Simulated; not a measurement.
**Zr under changes of volume**

One of the cells (23.719 Å³/atom); the others are scaled copies at fixed shape and fractional positions:

```
Zr
1.0
    -1.81000    1.81000    1.81000
     1.81000   -1.81000    1.81000
     1.81000    1.81000   -1.81000
Zr
1
Direct
  0.00000 0.00000 0.00000
```

This isn't the form of Zr at room conditions, which is hcp.

| Property | Result |
| --- | --- |
| Program | unnamed code |
| Functional | LDA |
| Potentials or basis | built-in PAW |
| Cutoff | 420 eV (not typed: the program's choice for these potentials) |
| k mesh | 10 × 10 × 10 |
| Occupations | fermi-dirac, width 0.05 eV |
| Spin | no spin polarisation |

| volume (Å³/atom) | energy over the lowest point (meV/atom) | pressure (GPa) |
| --- | --- | --- |
| 22.296 | 0.00 | -5.4 |
| 22.770 | 18.80 | -7.0 |
| 23.245 | ? | ? |
| 23.719 | 69.89 | -9.8 |
| 24.193 | 101.05 | -11.0 |
| 24.668 | 135.47 | -12.1 |
| 25.142 | 172.94 | -13.1 |

**Question.** What does the run at 23.245 Å³/atom give?

**Answer.** Energy over the lowest point 42.31 meV/atom; pressure -8.5 GPa.

Worked out: A Birch-Murnaghan fit of order 3 (a polynomial in V^(-2/3)) to the other rows has no minimum within the range. It gives 42.33 meV/atom at 23.245 Å³/atom, against the run's 42.31, and -dE/dV = -8.6 GPa, against -8.5.

Energies are extrapolated to zero smearing.

Caveats: the PAW data sets come from PBE, with cores solved anew for the run's functional, which leaves a small shift of forces and pressure.

Timing: 7 timed runs behind this (LDA single point) took 0.56 to 0.69 s of wall time each (median 0.57 s), on 2 threads of Arm Neoverse V1. Launch command: `dft run input.yaml --threads 2 --pin off --max-ram 5632MiB --backend cpu --events-out ev --progress --plain --runs-dir out`. The hosts were shared with other jobs. The program was a development build.
